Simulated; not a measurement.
**PH9N2O4: ¹⁷O NMR of the central transition**

Cell: a computed structure from the Materials Project (it need not be an observed phase).

```cif
data_PH9N2O4
_symmetry_space_group_name_H-M 'P2_1/c'
_symmetry_Int_Tables_number 14
_cell_length_a 10.8044
_cell_length_b 6.7158
_cell_length_c 8.1014
_cell_angle_alpha 90.000
_cell_angle_beta 109.769
_cell_angle_gamma 90.000
loop_
_atom_site_label
_atom_site_type_symbol
_atom_site_symmetry_multiplicity
_atom_site_Wyckoff_symbol
_atom_site_fract_x
_atom_site_fract_y
_atom_site_fract_z
H1 H 4 e 0.1783 0.3679 0.5501
H5 H 4 e 0.5227 0.6651 0.9128
H9 H 4 e 0.4158 0.4793 0.8042
H13 H 4 e 0.5021 0.6205 0.7022
H17 H 4 e 0.3776 0.7269 0.7576
H21 H 4 e 0.1761 0.8998 0.4971
H25 H 4 e 0.1247 0.0230 0.2986
H29 H 4 e 0.1686 0.7774 0.3117
H33 H 4 e 0.0265 0.8431 0.3430
P P 4 e 0.2491 0.3910 0.3170
N41 N 4 e 0.4532 0.6197 0.7933
N45 N 4 e 0.1235 0.8872 0.3617
O49 O 4 e 0.2045 0.4699 0.4753
O53 O 4 e 0.2638 0.5844 0.2223
O57 O 4 e 0.3788 0.2730 0.3897
O61 O 4 e 0.1374 0.2573 0.1968
```

One atom of each set is listed.

The numbers come from a DFT calculation (r2SCAN, plane waves and PAW, scalar-relativistic, 500 eV cutoff, Γ-centred 3×4×3 k-points, Fermi–Dirac smearing 0.02 eV).

¹⁷O has I = 5/2 and Q = -25.58 mb (Pyykkö 2018); at 21.1 T its Larmor frequency is ν₀ = 121.8 MHz. Only the quadrupole interaction is simulated: positions count from each site's isotropic chemical shift, and J coupling is left out, as are shift anisotropy and dipolar coupling, which fast spinning averages.

**Question.** Simulate the second-order pattern (fast magic-angle spinning, Gaussian broadening 0.1 kHz) of site O61 (1 P at 1.55 Å; also 3 H at 1.63–1.80 Å).

**Answer.** The calculation gives C_Q = -5.21 MHz and η = 0.21, so ν_Q = 0.782 MHz and the centre of gravity lies at -11.1 ppm (-1.36 kHz).

(offset (kHz), height): (-3.504, 0), (-3.357, 4), (-3.211, 7), (-3.064, 8), (-2.917, 8), (-2.770, 8), (-2.624, 9), (-2.477, 9), (-2.330, 22), (-2.184, 49), (-2.037, 74), (-1.890, 83), (-1.744, 62), (-1.597, 56), (-1.450, 54), (-1.304, 54), (-1.157, 56), (-1.010, 61), (-0.864, 72), (-0.717, 100), (-0.570, 79), (-0.424, 62), (-0.277, 21), (-0.130, 0)

At O61 V_zz points along its bond to P (within 2°).

The largest force is 0.6 eV/Å, so the atoms aren't at the calculated equilibrium and relaxing them would move these values.

Timing: the run behind this (64 atoms in its input) needed 5.5 min of wall time on one thread of Arm Neoverse V1, with a peak memory of 2.6 GiB. The command was `dft run input.yaml --threads 1 --pin off --max-ram 3072MiB --backend cpu --events-out ev --progress --plain --runs-dir out`. The host was shared with other jobs. The program was a development build.
